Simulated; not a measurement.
Crystal: NaNiO2.

```
Ni Na O
1.0
     2.66500   -1.43000    0.00000
     2.66500    1.43000    0.00000
    -1.95766    0.00000    5.23600
Ni Na O
1 1 2
Direct
  0.00000 0.00000 0.00000
  0.50000 0.50000 0.50000
  0.72200 0.72200 0.20500
  0.27800 0.27800 0.79500
```

Base run:

| Quantity | Value |
| --- | --- |
| Program | unnamed code |
| Functional | PBE |
| Potentials or basis | built-in PAW |
| Cutoff | 420 eV (not typed: the program's choice for these potentials) |
| k mesh | 11 × 11 × 5 |
| Occupations | fermi-dirac, width 0.05 eV |
| Spin | no spin polarisation |

Its results: band gap on the k mesh none (metal or under the smearing width); pressure -0.4 GPa; largest force 1.019 eV/Å.

Question: The run is repeated on the same cell with these changes: spin from no spin polarisation to collinear spin, ferromagnetic start. What comes out?

Answer: Band gap on the k mesh none (metal or under the smearing width); pressure -0.3 GPa; net moment 1.00 μB per cell; site moments Ni +0.74; Na +0.00; O +0.11 μB; largest force 0.930 eV/Å.

Caveats: semilocal functionals often make such compounds metallic where correlation or magnetic order opens a gap, which also shifts bond lengths; an odd number of electrons without spin polarisation forces a metal (some runs); a magnetic or distorted state may lie lower (some runs); a cell with one magnetic atom can't hold antiferromagnetic order, which such compounds often take (some runs).

Run times: of two timed runs behind this (PBE single point; inputs of 4 atoms), the shorter took 4.2 s of wall time and the longer 12 s, on 2 threads of Arm Neoverse V2. Launch command: `dft run input.yaml --threads 2 --pin off --max-ram 5632MiB --backend cpu --events-out ev --progress --plain --runs-dir out`. The hosts were shared, so the times are rough. The program was a development build.
